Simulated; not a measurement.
# LiPt₂: pressure against volume

LiPt₂, Fd-3m, a = 7.438 Å. The structure is a COD entry; whether it is the stable form wasn't checked. The program: PBE, PAW, 420 eV, Γ-centred 8×8×8 mesh on 6 atoms, Gaussian smearing 0.10 eV; no spin polarisation. Symmetry fixes shape and atoms, so the cell is only scaled; pressure is positive in compression.

| V (Å³/atom) | P (GPa) |
| --- | --- |
| 15.090 | 24.14 |
| 15.604 | 16.37 |
| 16.119 | 9.90 |
| 16.633 | ? |
| 17.148 | 0.02 |
| 17.662 | -3.72 |
| 18.177 | -6.82 |
| 18.863 | -10.14 |

Take V0 = 17.148 Å³/atom, count pressures from its P0 = 0.02 GPa, fit the third-order Birch–Murnaghan form to the other rows, and predict the missing pressure.

With the Eulerian strain f = ½[(V0/V)^(2/3) − 1] and y = (P − P0)/[3f(1 + 2f)^(5/2)], the form is the line y = B0 + 1.5 B0 (B0′ − 4) f. Rows (f, y): 0.04449, 146.0; 0.03246, 143.5; 0.02106, 141.1; -0.00975, 134.3; -0.01905, 131.9; -0.03079, 128.9. Means f = 0.006403, y = 137.62; Σ(Δf)² = 0.004637, ΣΔfΔy = 1.047; the slope is their ratio. y = 136.2 + 225.8 f GPa, so B0 = 136.2 GPa and B0′ = 4 + 2 × (225.8)/(3 × 136.2) = 5.11. At V = 16.633, f = 0.01027, y = 138.52 and P = 4.51 GPa. The run gave 4.51 GPa, the same to the digits shown.

Spin–orbit coupling is left out, which can shift energies with elements as heavy as these.

Wall times with 6 atoms in the input, where recorded: PBE single point (7 runs), 6.1 to 7.1 s each; PBE cell relaxation, 48 s. They ran on one thread (processor not recorded). Each time covers all that its run computed. The program was a development build.
